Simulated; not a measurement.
Runs of the program on LaAs. Symmetry: Fm-3m, No. 225, cubic system. The conventional cell has a = 6.151 Å, b = 6.151 Å, c = 6.151 Å, α = 90.00°, β = 90.00°, γ = 90.00°. La (site symmetry m-3m) is surrounded by 6 As at 3.08 Å. As (site symmetry m-3m) has 6 La at 3.08 Å as nearest neighbours.

| task | level | potentials or basis | spin | U | fixed moment (μB) | cell | k mesh | cutoff (eV) | smearing | relax f tol | relax max displacement | optics k mesh | broadening | search for lower states | basis error allowed | other keys | gap on the mesh (eV) | pressure (GPa) |
| --- | --- | --- | --- | --- | --- | --- | --- | --- | --- | --- | --- | --- | --- | --- | --- | --- | --- | --- |
| density of states | PBE-PBEsol | all-electron LAPW, scalar-relativistic | off | - | - | volume scaled by 0.96 | 8 × 8 × 8 | 161 | fermi-dirac 0.05 eV | - | - | - | - | - | 0.002 eV/atom | - | none | (a) |
| relaxation of cell and atoms | PBEsol | all-electron PAW datasets made for the crystal | collinear, ferromagnetic start | - | - | relaxed from: atoms moved at random, drawn with an rms of 0.05 Å | 8 × 8 × 8 | - | gaussian 0.01 eV | - | - | - | - | off | - | - | - | 0.0 |
| optical spectrum | PBEsol+U | all-electron LAPW, non-relativistic | off | La f U = 5 eV | - | volume scaled by 1.25 | 8 × 8 × 8 | 141 | cold 0.15 eV | - | - | 12 × 12 × 12 | 0.2 eV | - | 0.001 eV/atom | - | none | - |
| elastic constants | revPBE+U | all-electron LAPW, scalar-relativistic | off | La f U = 7 eV | - | as given | 6 × 6 × 6 | 183 | fermi-dirac 0.05 eV | - | - | - | - | - | 0.001 eV/atom | - | none | 3.5 |
| optical spectrum | PBEsol+U | all-electron LAPW, non-relativistic | off | La f U = 5 eV | - | volume scaled by 1.25 | 8 × 8 × 8 | 141 | cold 0.15 eV | - | - | 8 × 8 × 8 | 0.2 eV | - | 0.001 eV/atom | - | none | - |

Fill in the values left out.

(a) 5.4.

Caveats: U is the effective U less J, on atomic orbitals that reach past the spheres (some runs); U without spin polarisation on a metal has little footing (some runs); the U is typed as a test and isn't derived for this compound (some runs); local fields are left out (some runs); spectra need much finer meshes, so this one isn't converged (some runs); independent-particle spectra lack excitons (some runs); the intraband (Drude) part of a metal's response may be missing (some runs).

A k mesh can miss the band edges, and the runs leave out spin-orbit coupling on As, La.

A gap of «none» marks a metal or a gap under the smearing width.

The runs don't all hold the same shells in valence.

Runs at the PBE level aren't shown here.

Run times: 5 timed runs behind this (inputs of 2 atoms) took 1.9 s to 7.9 min of wall time each (median 22 s), on 2 threads of various Arm Neoverse and Intel Xeon processors. Of these: revPBE+U elastic-constant run, 22 s; PBEsol cell relaxation, 7.9 min. Launch command of the longest: `dft run input.yaml --threads 2 --pin off --max-ram 6144MiB --backend cpu --events-out ev --progress --plain --runs-dir out`. The times give a sense of scale, and aren't a controlled comparison. The hosts were shared, and the program was a development build.
